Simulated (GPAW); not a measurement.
Crystal: GaP.

```
Ga P
1.0
     0.00000    2.72525    2.72525
     2.72525    0.00000    2.72525
     2.72525    2.72525    0.00000
Ga P
1 1
Direct
  0.00000 0.00000 0.00000
  0.75000 0.75000 0.75000
```

| Property | Result |
| --- | --- |
| Program | GPAW 26.7.0 |
| Task | relaxation of cell and atoms |
| Functional | PBE |
| Potentials or basis | GPAW PAW data sets (gpaw-data 1.2.1) |
| Cutoff | 600 eV |
| Basis | pw |
| k mesh | 8 × 8 × 8 |
| Occupations | fermi-dirac, width 0.05 eV |
| Spin | no spin polarisation |

At the start: pressure 4.5 GPa; volume 20.24 Å³/atom.

How do energy, volume and symmetry change on relaxing?

Over 4 steps the energy falls by 14.5 meV/atom and the volume is 21.30 Å³/atom (+5.2 %); space group F-43m (No. 216, to 0.05 Å).

Step by step:
```csv
step,energy change (eV),largest force (eV/Å),pressure (GPa),volume (Å³)
1,0.0000,0.0000,4.55,40.48
2,-0.0124,0.0000,3.35,40.98
3,-0.0288,0.0000,0.20,42.50
4,-0.0289,0.0000,0.01,42.60
```

Final structure:
```
CELL_PARAMETERS angstrom
0.00000 2.77191 2.77191
2.77191 0.00000 2.77191
2.77191 2.77191 0.00000
ATOMIC_POSITIONS crystal
Ga 0.00000 0.00000 0.00000
P 0.75000 0.75000 0.75000
```

Caveat: the data sets keep Ga 3d, Li 1s and Be 1s frozen, and some such compounds lay over 1.5 % in volume off other programs; the real-space grid changes only in steps as the cell moves.

The PBE cell relaxation behind this (2 atoms in its input) needed 38 s (wall time) on one thread of Arm Neoverse V1. The host was shared with other jobs.
